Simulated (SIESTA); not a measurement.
InAs:

```
In As
1.0
     4.31140    0.00000    0.00000
    -2.15570    3.73378    0.00000
     0.00000    0.00000    7.08879
In As
2 2
Cartesian
  0.0000 2.4892 0.0042
  2.1557 1.2446 3.5486
  0.0000 2.4892 2.6577
  2.1557 1.2446 6.2021
```

Measurements of this composition are mostly on another form, of space group No. 216.

- Program: SIESTA 5.4.2
- Task: relaxation of cell and atoms
- Functional: PBE
- Potentials or basis: PseudoDojo 0.4 standard (PBE files)
- Basis: SZ (energy shift 0.01 Ry)
- Grid cutoff: 500 Ry
- Energy shift: 0.01 Ry
- k mesh: 7 × 7 × 4
- Occupations: fermi-dirac, width 0.05 eV
- Spin: no spin polarisation

At the start: pressure 4.9 GPa; volume 28.53 Å³/atom.

Task: How do energy, volume and symmetry change on relaxing?

Result: Over 12 steps the energy falls by 36.7 meV/atom and the volume is 31.11 Å³/atom (+9.0 %); space group P6_3mc (No. 186, to 0.05 Å).

The path:
| step | energy change (eV) | largest force (eV/Å) | pressure (GPa) | volume (Å³) |
| --- | --- | --- | --- | --- |
| 1 | 0.0000 | 0.0315 | 4.89 | 114.11 |
| 2 | -0.0936 | 0.0373 | 2.76 | 118.11 |
| 3 | -0.1446 | 0.1272 | -0.10 | 124.68 |
| 4 | -0.1448 | 0.1232 | 0.04 | 124.31 |
| 5 | 0.1173 | 1.0894 | -0.03 | 126.70 |
| 6 | -0.1461 | 0.0523 | -0.03 | 124.54 |
| 7 | -0.1422 | 0.1677 | -0.17 | 125.01 |
| 8 | -0.1464 | 0.0034 | 0.03 | 124.36 |
| 9 | -0.1464 | 0.0424 | 0.01 | 124.40 |
| 10 | -0.1465 | 0.0154 | 0.02 | 124.37 |
| 11 | -0.1465 | 0.0106 | 0.01 | 124.40 |
| 12 | -0.1466 | 0.0054 | -0.01 | 124.44 |

Final structure:
```
In As
1.0
     4.44245   -0.00072    0.00000
    -2.22185    3.84691    0.00000
     0.00000    0.00000    7.28219
In As
2 2
Direct
  0.33339 0.66661 0.00041
  0.66661 0.33339 0.50041
  0.33340 0.66660 0.37509
  0.66660 0.33340 0.87509
```

Caveat: the basis has no polarisation orbitals; the basis of atomic orbitals isn't converged, which shifts pressures, moduli and gaps.

Cost: the PBE cell relaxation behind this (4 atoms in its input) took 90 s of wall time on one thread of Arm Neoverse V1. Command: `siesta InAs.fdf > InAs.out 2>&1`. The host was shared with other jobs, which can slow a run.
